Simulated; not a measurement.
Space group R3m:H (No. 160). a = 6.339 Å, b = 6.339 Å, c = 8.676 Å, α = 90.00°, β = 90.00°, γ = 120.00°
```
atom site symmetry x y z
  Cs    3a        3m  0.3333  0.6667  0.6612
   H    3a        3m  0.3333  0.6667  0.2617
   S    3a        3m  0.3333  0.6667  0.1067
   O    9b        .m  0.4617  0.5383  0.0607
```

Equation of state of this CsHSO3 structure (not necessarily the ground state), with shape and atoms relaxed at each volume where symmetry leaves them free. These are results of DFT r2SCAN, scalar-relativistic, plane waves, PAW, not measurements.

Cutoff 500 eV; k points 6×6×6 on the computed 6-atom cell (Γ-centred); Gaussian smearing, width 0.02 eV; no spin polarisation.

```json
{"V (Å³/atom)": "15.767", "E − E(largest V) (meV/atom)": "1.21", "P (GPa)": "1.30", "gap on mesh (eV)": "6.77"}
{"V (Å³/atom)": "16.271", "E − E(largest V) (meV/atom)": "-1.70", "P (GPa)": "0.57", "gap on mesh (eV)": "6.72"}
{"V (Å³/atom)": "16.774", "E − E(largest V) (meV/atom)": "-2.56", "P (GPa)": "0.00", "gap on mesh (eV)": "6.68"}
{"V (Å³/atom)": "17.277", "E − E(largest V) (meV/atom)": "-1.84", "P (GPa)": "-0.44", "gap on mesh (eV)": "6.64"}
{"V (Å³/atom)": "17.780", "E − E(largest V) (meV/atom)": "0.00", "P (GPa)": "-0.73", "gap on mesh (eV)": "6.58"}
```

Question: Fit a third-order Birch–Murnaghan equation to E(V).

Answer: V0 = 16.77 Å³/atom, B0 = 16 GPa, B0' = 8.7.

Spin-orbit coupling is left out, which matters for the bands of heavy elements.

Cost: 5 runs of about 19 core-minutes in all, on AMD EPYC (Zen 3) (shared hosts).